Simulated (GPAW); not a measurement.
# TiCo (Pm-3m) in GPAW: settings compared

One crystal, TiCo, is run at these levels: LDA, r2SCAN; tasks: equation of state.

Program: GPAW 26.7.0. These are calculated values, not measurements. Logs are shortened: lines on timing, memory, paths and dates and some standing lists are left out, and cuts for length are marked. The log counts tension as positive stress, the text compression.

## (1) The structure

It takes space group Pm-3m (No. 221, cubic). Conventional cell: a = 2.986 Å, b = 2.986 Å, c = 2.986 Å, α = 90.00°, β = 90.00°, γ = 90.00°. Co (site symmetry m-3m) has 8 Ti at 2.59 Å as nearest neighbours. Ti (site symmetry m-3m) has 8 Co at 2.59 Å as nearest neighbours.

The cell comes from a database or a generator and needn't be the stable form of this composition.

## (2) Equation of state, LDA, collinear spin, ferromagnetic start

File run.py:

```python
from ase import Atoms
from ase.eos import EquationOfState
from ase.io import Trajectory
from ase.units import GPa
from gpaw import GPAW, PW

atoms = Atoms(['Co', 'Ti'],
              cell=[[2.98611099, 0.0, 0.0],
                    [0.0, 2.98611099, 0.0],
                    [0.0, 0.0, 2.98611099]],
              scaled_positions=[[0.5, 0.5, 0.5],
                                [0.0, 0.0, 0.0]],
              pbc=True)
atoms.set_initial_magnetic_moments([2.0, 1.0])

traj = Trajectory('eos.traj', 'w')
volumes, energies = [], []
for x in [0.94, 0.96, 0.98, 1.0, 1.02, 1.04, 1.06]:
    a = atoms.copy()
    a.set_cell(atoms.cell * x**(1 / 3), scale_atoms=True)
    calc = GPAW(mode=PW(600),
                xc='LDA',
                kpts={'size': (9, 9, 9), 'gamma': True},
                occupations={'name': 'fermi-dirac', 'width': 0.05},
                nbands=23,
                convergence={'density': 1e-05, 'energy': 1e-05},
                maxiter=150,
                txt=f'eos-{x:.2f}.txt')
    a.calc = calc
    energies.append(a.get_potential_energy(force_consistent=True))
    volumes.append(a.get_volume())
    p = -a.get_stress()[:3].mean() / GPa
    calc.write(f'eos-{x:.2f}.gpw')
    traj.write(a)
    print(f'{x:.2f} {volumes[-1]:10.4f} A^3 {energies[-1]:14.6f} eV {p:9.3f} GPa', flush=True)

v0, e0, B = EquationOfState(volumes, energies, eos='birchmurnaghan').fit()
print(f'V0 = {v0:.4f} A^3, E0 = {e0:.6f} eV, B0 = {B / GPa:.2f} GPa')
```

Potentials or basis: the program's PAW data sets (release 1.2.1) made for this functional, pw.

Command:

```console
OMP_NUM_THREADS=1 python run.py
```

The program printed:

```text
__  _  _
 | _ |_)|_||  |
 |__||  | ||/\| - 26.7.0

Input parameters:
  mode=PW(ecut=600.0),
  convergence={'density': 1e-05, 'energy': 1e-05},
  kpts=MonkhorstPack(size=(9, 9, 9), gamma=True),
  maxiter=150,
  nbands=23,
  occupations=Occupations(name='fermi-dirac', width=0.05),
  xc=XC(name='LDA')

Diagonalizing LCAO Hamiltonian
Converting LCAO to pw mode
   .------.
  /|      |
 * |      |
 | | Co   |
 | .------.
 |/      /
 Ti-----*

Atoms  # Å, Bohr magnetons
|   | symbol |        x |        y |        z |    initial magnetic moments |
|---|--------|----------|----------|----------|-----------------------------|
| 0 |     Co | 1.472877 | 1.472877 | 1.472877 | ( 0.0000,  0.0000,  2.0000) |
| 1 |     Ti | 0.000000 | 0.000000 | 0.000000 | ( 0.0000,  0.0000,  1.0000) |

Unit cell  # Å
| periodic |        x |        y |        z |  lengths |    angles |
|----------|----------|----------|----------|----------|-----------|
|      yes | 2.945753 | 0.000000 | 0.000000 | 2.945753 | 90.000000 |
|      yes | 0.000000 | 2.945753 | 0.000000 | 2.945753 | 90.000000 |
|      yes | 0.000000 | 0.000000 | 2.945753 | 2.945753 | 90.000000 |

Number of symmetries: 48
Symmetry operations  # r_c * U_cc + t_c -> r_c
|    | kind |            matrix            |
|----|------|------------------------------|
|  0 |  E   |  1, 0, 0,  0, 1, 0,  0, 0, 1 |
|  1 |  σ   |  1, 0, 0,  0, 1, 0,  0, 0,-1 |
|  2 |  σ   |  1, 0, 0,  0, 0, 1,  0, 1, 0 |
|  3 |  C4  |  1, 0, 0,  0, 0, 1,  0,-1, 0 |
|  4 |  C4  |  1, 0, 0,  0, 0,-1,  0, 1, 0 |
|  5 |  σ   |  1, 0, 0,  0, 0,-1,  0,-1, 0 |
|  6 |  σ   |  1, 0, 0,  0,-1, 0,  0, 0, 1 |
|  7 |  C2  |  1, 0, 0,  0,-1, 0,  0, 0,-1 |
|  8 |  σ   |  0, 1, 0,  1, 0, 0,  0, 0, 1 |
|  9 |  C2  |  0, 1, 0,  1, 0, 0,  0, 0,-1 |
| 10 |  C3  |  0, 1, 0,  0, 0, 1,  1, 0, 0 |
| 11 |  S6  |  0, 1, 0,  0, 0, 1, -1, 0, 0 |
| 12 |  S6  |  0, 1, 0,  0, 0,-1,  1, 0, 0 |
| 13 |  C3  |  0, 1, 0,  0, 0,-1, -1, 0, 0 |
| 14 |  C4  |  0, 1, 0, -1, 0, 0,  0, 0, 1 |
| 15 |  S4  |  0, 1, 0, -1, 0, 0,  0, 0,-1 |
| 16 |  C3  |  0, 0, 1,  1, 0, 0,  0, 1, 0 |
| 17 |  S6  |  0, 0, 1,  1, 0, 0,  0,-1, 0 |
| 18 |  σ   |  0, 0, 1,  0, 1, 0,  1, 0, 0 |
| 19 |  C4  |  0, 0, 1,  0, 1, 0, -1, 0, 0 |
| 20 |  C2  |  0, 0, 1,  0,-1, 0,  1, 0, 0 |
| 21 |  S4  |  0, 0, 1,  0,-1, 0, -1, 0, 0 |
| 22 |  S6  |  0, 0, 1, -1, 0, 0,  0, 1, 0 |
| 23 |  C3  |  0, 0, 1, -1, 0, 0,  0,-1, 0 |
| 24 |  S6  |  0, 0,-1,  1, 0, 0,  0, 1, 0 |
| 25 |  C3  |  0, 0,-1,  1, 0, 0,  0,-1, 0 |
| 26 |  C4  |  0, 0,-1,  0, 1, 0,  1, 0, 0 |
| 27 |  σ   |  0, 0,-1,  0, 1, 0, -1, 0, 0 |
| 28 |  S4  |  0, 0,-1,  0,-1, 0,  1, 0, 0 |
| 29 |  C2  |  0, 0,-1,  0,-1, 0, -1, 0, 0 |
| 30 |  C3  |  0, 0,-1, -1, 0, 0,  0, 1, 0 |
| 31 |  S6  |  0, 0,-1, -1, 0, 0,  0,-1, 0 |
| 32 |  C4  |  0,-1, 0,  1, 0, 0,  0, 0, 1 |
| 33 |  S4  |  0,-1, 0,  1, 0, 0,  0, 0,-1 |
| 34 |  S6  |  0,-1, 0,  0, 0, 1,  1, 0, 0 |
| 35 |  C3  |  0,-1, 0,  0, 0, 1, -1, 0, 0 |
| 36 |  C3  |  0,-1, 0,  0, 0,-1,  1, 0, 0 |
| 37 |  S6  |  0,-1, 0,  0, 0,-1, -1, 0, 0 |
[... 93 lines left out ...]
    cutoffs:
      filter: 2.23  # [Å]
      core: 1.02  # [Å]
    projectors
    | kind |    occ | energy [eV] | rcut [Å] |
    |------|--------|-------------|----------|
    |   3s |  2.000 |     -62.257 |    1.270 |
    |   4s |  2.000 |      -4.593 |    1.270 |
    |   3p |  6.000 |     -38.791 |    1.058 |
    |   4p |  0.000 |      -1.536 |    1.058 |
    |   3d |  2.000 |      -4.463 |    1.058 |
    |    d |        |      22.748 |    1.058 |

    Using partial waves for Ti as LCAO basis

Reference energy: -61012.215763  # eV

eigensolver:
  PPCG
  Converge bands: occupied
  niter=2

density mixing:
  MSR1-Mixer
  Pratt-step length: 0.05
  Maximum mixing coefficient: 0.75
  Old densities: 10
  SVD Regularization: 0.005
  Good broyden scale: 1.0
  Trust region scale: 1.0
  Backstep threshold: 4.0
  History deletion threshold: 6.0
  Fourier metric: weight=20.0, sigma=0.015

occupation numbers:
  Fermi-Dirac:
    width: 0.0500  # eV

poisson solver:
  ecut: 4800.0  # eV

xc functional:
  name: None

convergence criteria:
- Maximum integral of absolute [dens]ity change: 1e-05 electrons / valence electron
- Maximum [total energy] change in last 3 cyles: 1e-05 eV / valence electron
- Maximum integral of absolute [eigenst]ate change: 4e-08 eV^2 / valence electron
maximum number of iterations: 150

SCF iterations
|iter     | |      energy | eigst |  dens |  magmom |
|---------|-|-------------|-------|-------|---------|
|iter:   1| |  -18.291940 | +0.21 |       |  +3.0071|
|iter:   2| |  -17.790920 | -2.05 | -0.71 |  +2.9003|
|iter:   3| |  -17.566359 | -2.37 | -0.83 |  +2.5626|
|iter:   4| |  -17.637185 | -2.14 | -0.98 |  +1.8964|
|iter:   5| |  -17.709134 | -3.23 | -1.24 |  +1.4081|
|iter:   6| |  -17.765528 | -3.13 | -1.52 |  +0.7957|
|iter:   7| |  -17.761915 | -3.39 | -1.64 |  +0.5403|
|iter:   8| |  -17.765974 | -4.06 | -2.04 |  +0.4361|
|iter:   9| |  -17.767659 | -4.04 | -2.14 |  +0.4361|
|iter:  10| |  -17.767816 | -4.77 | -2.55 |  +0.4294|
|iter:  11| |  -17.767884 | -5.97 | -2.82 |  +0.4457|
|iter:  12| |  -17.767901c| -6.90 | -3.45 |  +0.4466|
|iter:  13| |  -17.767912c| -7.49c| -4.01 |  +0.4479|
|iter:  14| |  -17.767917c| -8.09c| -4.51 |  +0.4485|
|iter:  15| |  -17.767917c| -8.52c| -5.20c|  +0.4486|

Converged in 15 steps
Energy contributions relative to reference atoms: (reference = -61012.215763)

Energy contributions:
  Kinetic:          15.300057
  Coulomb:         -13.772591
  Zero:             -0.026375
  External:          0.000000
  Xc:              -19.260045
  Entropy:          -0.017926
  Spinorbit:         0.000000
  ----------------------------
  Free energy:     -17.776880
  Extrapolated:    -17.767917

dipole moment: (-9.437702, -9.437702, -9.437702)  # |e|*Ang

Total magnetic moment: (0.000000, 0.000000, 0.448586)

Local magnetic moments
|        x |        y |         z |
|----------|----------|-----------|
| 0.000000 | 0.000000 |  0.457524 |  # Co   0
| 0.000000 | 0.000000 | -0.003497 |  # Ti   1

Fermi level: 10.383
Eigenvalues  # (at kpt = [0.000, 0.000, 0.000])
| band index |      eig [eV] | occ [0-1] |      eig [eV] | occ [0-1] |
|------------|---------------|-----------|---------------|-----------|
|          0 |       -46.104 |     1.000 |       -46.106 |     1.000 |
|        ... |               |           |               |           |
|          2 |       -22.516 |     1.000 |       -22.519 |     1.000 |
|          3 |       -22.516 |     1.000 |       -22.519 |     1.000 |
|          4 |         2.554 |     1.000 |         2.588 |     1.000 |
|          5 |         6.239 |     1.000 |         6.507 |     1.000 |
|          6 |         6.239 |     1.000 |         6.507 |     1.000 |
|          7 |         8.689 |     1.000 |         8.994 |     1.000 |
[... 8 lines left out ...]
|         16 |        19.585 |     0.000 |        19.634 |     0.000 |
|         17 |        19.585 |     0.000 |        19.634 |     0.000 |
|        ... |               |           |               |           |
|         22 |        31.870 |     0.000 |        31.864 |     0.000 |

No gap
No difference between direct/indirect transitions

Stress tensor  # eV/Ang^3
|        x |        y |        z |
|----------|----------|----------|
| 0.053431 | 0.000000 | 0.000000 |
| 0.000000 | 0.053431 | 0.000000 |
| 0.000000 | 0.000000 | 0.053431 |

# Writing to eos-0.96.gpw (mode='')
```

stdout:

```text
0.94    25.0291 A^3     -17.795095 eV    -4.696 GPa
0.96    25.5617 A^3     -17.776880 eV    -8.561 GPa
0.98    26.0942 A^3     -17.746664 eV   -12.006 GPa
1.00    26.6267 A^3     -17.705144 eV   -15.088 GPa
1.02    27.1593 A^3     -17.654111 eV   -17.825 GPa
1.04    27.6918 A^3     -17.594503 eV   -20.252 GPa
1.06    28.2243 A^3     -17.527106 eV   -22.397 GPa
<dir> UserWarning: The minimum volume of your fit is not in your volumes.  You may not have a minimum in your dataset!
  warnings.warn(
V0 = 24.6076 A^3, E0 = -17.799687 eV, B0 = 211.03 GPa
```

eos-1.00.txt:

```text
SCF iterations
|iter     | |      energy | eigst |  dens |  magmom |
|---------|-|-------------|-------|-------|---------|
|iter:   1| |  -18.321116 | +0.20 |       |  +3.0071|
|iter:   2| |  -17.739348 | -2.00 | -0.70 |  +2.9000|
|iter:   3| |  -17.506475 | -2.42 | -0.83 |  +2.5906|
|iter:   4| |  -17.563502 | -2.08 | -0.97 |  +1.9619|
|iter:   5| |  -17.633158 | -3.44 | -1.22 |  +1.5144|
[... 60 lines left out ...]
|         22 |        30.979 |     0.000 |        30.963 |     0.000 |

No gap
No difference between direct/indirect transitions

Stress tensor  # eV/Ang^3
|        x |        y |        z |
|----------|----------|----------|
| 0.094171 | 0.000000 | 0.000000 |
| 0.000000 | 0.094171 | 0.000000 |
| 0.000000 | 0.000000 | 0.094171 |

# Writing to eos-1.00.gpw (mode='')
```

It took 4.4 min on 1 thread of Arm Neoverse V2, shared host; peak memory 0.29 GiB.

Results:

```yaml
Equilibrium_volume: "12.30 Å³/atom (rough: see the caveat)"
Bulk_modulus: 211 GPa (rough)
```

Energy against volume, from the lowest point:
```tsv
volume (Å³/atom)	energy (meV/atom)
12.515	0.00
12.781	9.11
13.047	24.22
13.313	44.98
13.580	70.49
13.846	100.30
14.112	133.99
```

Caveat: the minimum lies near or beyond the end of the volumes run.

(Continued in part 2 of 2.)
